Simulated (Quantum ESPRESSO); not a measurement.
Runs of Quantum ESPRESSO 7.5 on AgAu. The structure is hexagonal, space group P-6m2 (No. 187). Conventional cell: a = 2.935 Å, b = 2.935 Å, c = 4.697 Å, α = 90.00°, β = 90.00°, γ = 120.00°. Au (site symmetry -6m2) is surrounded by 6 Ag at 2.90 Å and 6 Au at 2.94 Å. Around Ag (site symmetry -6m2) lie 6 Au at 2.90 Å and 6 Ag at 2.94 Å. The cell comes from a database or a generator and needn't be the stable form of this composition.

| level | ASE optimiser | rVV10 parameter b | dispersion computed by | gap on the mesh (eV) | pressure (GPa) | relaxed volume (Å³/atom) |
| --- | --- | --- | --- | --- | --- | --- |
| PBEsol+rVV10 | FIRE | 6.3 | - | none | 0.1 | (b) |
| PBEsol+D4 | BFGS | - | dftd4 4.3.1 through ASE | none | -0.1 | 16.44 |
| PBEsol+D3(BJ) | BFGS | - | - | none | -0.1 | 16.34 |
| PBEsol | BFGS | - | - | none | -0.1 | 16.83 |
| PBEsol+D3 | BFGS | - | - | none | -0.1 | (a) |

Alike in all rows: task relaxation of cell and atoms; potentials or basis GBRV 1.5 PBEsol; no spin polarisation; cell relaxed; k mesh 10 × 10 × 6; cutoff (eV) 762; smearing fermi-dirac 0.05 eV.

Task: Estimate the missing entries.

Result: (a) 16.43; (b) 16.20.

Caveats: pairwise dispersion overbinds metals, which lowers pressure and volume (some runs); rVV10's parameter b was fitted to another functional (some runs).

A k mesh can miss the band edges, and the runs leave out spin-orbit coupling on Ag, Au.

A gap of «none» marks a metal or a gap under the smearing width.

Time and hardware: 5 timed runs behind this (inputs of 2 atoms) took 1.8 to 8 min of wall time each (median 2.1 min), on 2 MPI ranks of Arm Neoverse V2. For example: PBEsol+D3 cell relaxation, 1.8 min; PBEsol+D3(BJ) cell relaxation, 1.9 min; PBEsol cell relaxation, 2.1 min; PBEsol+D4 cell relaxation, 2.1 min. Each time covers all that its run computed. The hosts were shared, so the times are rough.
